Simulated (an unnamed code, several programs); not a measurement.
Cs2SiAs2 (started from an entry of an open crystallographic database), relaxed with PBE in the unnamed code (plane waves, PAW): it is orthorhombic, Ibam (No. 72); conventional cell a = 7.793 Å, b = 14.698 Å, c = 6.509 Å, 37.28 Å³ an atom. Around Cs lie 6 As at 3.62–4.14 Å and 2 Si at 3.70 Å; around Si lie 4 As at 2.42 Å and 4 Cs at 3.70 Å; around As lie 2 Si at 2.42 Å and 6 Cs at 3.62–4.14 Å. The cell was then scaled with its shape and fractional coordinates held, which makes it stiffer than a relaxed compression. (Simulation; spin polarisation is off.)

| V (Å³/atom) | E (meV/atom) |
| --- | --- |
| 35.043 | 13.44 |
| 36.161 | 3.18 |
| 37.279 | 0.00 |
| 39.516 | 10.72 |

**Question.** Pass a cubic E = c₀ + c₁u + c₂u² + c₃u³, with u = V − 37.000 Å³, through these points.

**Answer.** c₀ = 0.19, c₁ = -1.365, c₂ = 2.519, c₃ = -0.1243 (meV and Å³).

**Question.** Where is the minimum, and what bulk modulus follows?

**Answer.** dE/du = 0 at u = +0.277, so V₀ = 37.28 Å³. B = V₀ d²E/dV² = 37.28 × (2c₂ + 6c₃u) = 37.28 × 4.832 = 180 meV/Å³, and 1 meV/Å³ is 0.16022 GPa: 29 GPa. A third-order Birch-Murnaghan fit to all five points gives 37.28 Å³ and 29 GPa.

**Question.** Predict the energy and the pressure at the withheld volume, 38.398 Å³.

**Answer.** With u = +1.398: E ≈ 2.87 meV and P = −dE/dV ≈ -0.79 GPa. The run gives 2.82 meV and, from its stress, -0.79 GPa.

Run times: 5 of the runs behind this (PBE single point; inputs of 10 atoms) took 15 to 18 s of wall time each (median 16 s), on 2 threads of Arm Neoverse V2. Launch command: `dft run input.yaml --threads 2 --pin off --max-ram 3686MiB --backend cpu --events-out ev --progress --plain --runs-dir out`. The hosts were shared, so the times are rough. The unnamed code was a development build.
